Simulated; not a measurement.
Computed with DFT PBE, scalar-relativistic, plane waves, PAW, and for the lanthanide a 4f-in-core norm-conserving potential. All cells share a 690 eV cutoff and Γ-centred k meshes spaced at most about 0.3 Å⁻¹ (2π included). No spin polarisation.

Temperature and zero-point effects are left out.

Problem. Which of these relaxed structures of Tm2Te3 is the lowest in energy?
A.

Space group R-3m:H (No. 166). a = 4.328 Å, b = 4.328 Å, c = 33.034 Å, α = 90.00°, β = 90.00°, γ = 120.00°
```csv
atom,site,symmetry,x,y,z
Tm,6c,3m,0.3333,0.6667,0.2730
Te,6c,3m,0.0000,0.0000,0.2257
Te,3a,-3m,0.0000,0.0000,0.0000
```

B.

Space group Fddd:1 (No. 70). a = 8.650 Å, b = 12.189 Å, c = 25.830 Å, α = 90.00°, β = 90.00°, γ = 90.00°
```tsv
atom	site	symmetry	x	y	z
Tm	16g	..2	0.7500	0.2500	0.1674
Tm	16g	..2	0.7500	0.7500	0.0006
Te	16e	2..	0.5010	0.7500	0.2500
Te	32h	1	0.5021	0.2496	0.0827
```

C.

Space group R32:H (No. 155). a = 7.346 Å, b = 7.346 Å, c = 11.345 Å, α = 90.00°, β = 90.00°, γ = 120.00°
```tsv
atom	site	symmetry	x	y	z
Tm	6c	3.	0.3333	0.6667	0.9831
Te	9e	.2	0.3333	0.3596	0.1667
```

Solution. B. The next of these, A, lies 63 meV/atom higher. Forms: B Fddd; A tetradymite type, R-3m; C R32. Counting Te atoms around Tm (those within 1.25 times the shortest such distance or 1.15 times the sum of covalent radii, 1.27 where that leaves under three): B has Tm 6; A has Tm 6; C has Tm 6. Origin: A and C, invented; B, reached from a Materials Project cell (its symmetry changed).

No dispersion correction is applied, so the spacing and binding between layers, chains or molecules are poorly described (R-3m), and this can change margins and order among such cells. These runs have no spin–orbit coupling, which can matter for Te. Cells relaxed within their symmetry can be saddle points. Some structure types and database cells were kept out of the candidates from the start, so a known form may be missing.

The lanthanide is trivalent by construction, without f bands, f moments or other valences.
